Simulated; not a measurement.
## Br-81 NMR of the central transition in LiH2BrO

Cell: a structure deposited in the COD whose atoms were relaxed with PBE, the cell held.

Space group Cmcm (No. 63); a = 8.0615, b = 7.9944, c = 7.9461 Å.

| site | Wyckoff | site symmetry | x | y | z |
| --- | --- | --- | --- | --- | --- |
| Li1 | 4c | m2m | 0.5000 | 0.8097 | 0.2500 |
| Li3 | 4a | 2/m.. | 0.0000 | 0.0000 | 0.5000 |
| H | 16h | 1 | 0.5953 | 0.8072 | 0.5628 |
| Br | 8g | ..m | 0.2444 | 0.0301 | 0.2500 |
| O | 8f | m.. | 0.5000 | 0.7581 | 0.5018 |

One atom of each set is listed; the run and its k-mesh use a cell of 20 atoms with edges of 5.68, 5.68, 7.95 Å.

All values are calculated (DFT, PBE, plane waves and PAW, scalar-relativistic, 420 eV cutoff, Γ-centred 4×4×3 k-points, Fermi–Dirac smearing 0.02 eV), not measured.

Br-81 has I = 3/2 and Q = 257.9 mb (Pyykkö 2018); at 14.1 T its Larmor frequency is ν₀ = 162.7 MHz. Only the quadrupole interaction is simulated: positions count from each site's isotropic chemical shift, and shift anisotropy, dipolar and J coupling are left out.

Simulated pattern of one Br site (static powder, Gaussian broadening 20 kHz):

(offset (kHz), height): (-280.8, 0), (-266.8, 5), (-252.8, 23), (-238.8, 35), (-224.8, 37), (-210.8, 38), (-196.8, 40), (-182.9, 42), (-168.9, 43), (-154.9, 45), (-140.9, 48), (-126.9, 51), (-112.9, 54), (-98.9, 58), (-84.9, 63), (-70.9, 70), (-56.9, 83), (-42.9, 100), (-28.9, 98), (-14.9, 88), (-0.9, 87), (13.0, 90), (27.0, 98), (41.0, 87), (55.0, 54), (69.0, 41), (83.0, 37), (97.0, 34), (111.0, 31), (125.0, 21), (139.0, 5), (153.0, 0)

Question: Which |C_Q| and η does the pattern imply?

Answer: The pattern spans 386 kHz before broadening and its centre of gravity is at -52.4 kHz, which fixes P_Q; the places of the horns and steps fix η. That gives P_Q = 18.5 MHz, |C_Q| = 17.0 MHz and η = 0.74. The sign of C_Q can't be read from the pattern.

The entry's hydrogen positions were far off; the other atoms hardly move on relaxation.

The relaxation (7 steps) took 51 s of wall time (51 s of CPU time) and 0.64 GiB at its peak, on 1 thread of Intel Xeon Platinum 8488C (Sapphire Rapids) (x86_64; 2 cores open to the job, memory cap 2.5 GiB, no GPU), a shared host with a load of 0.3 a core.
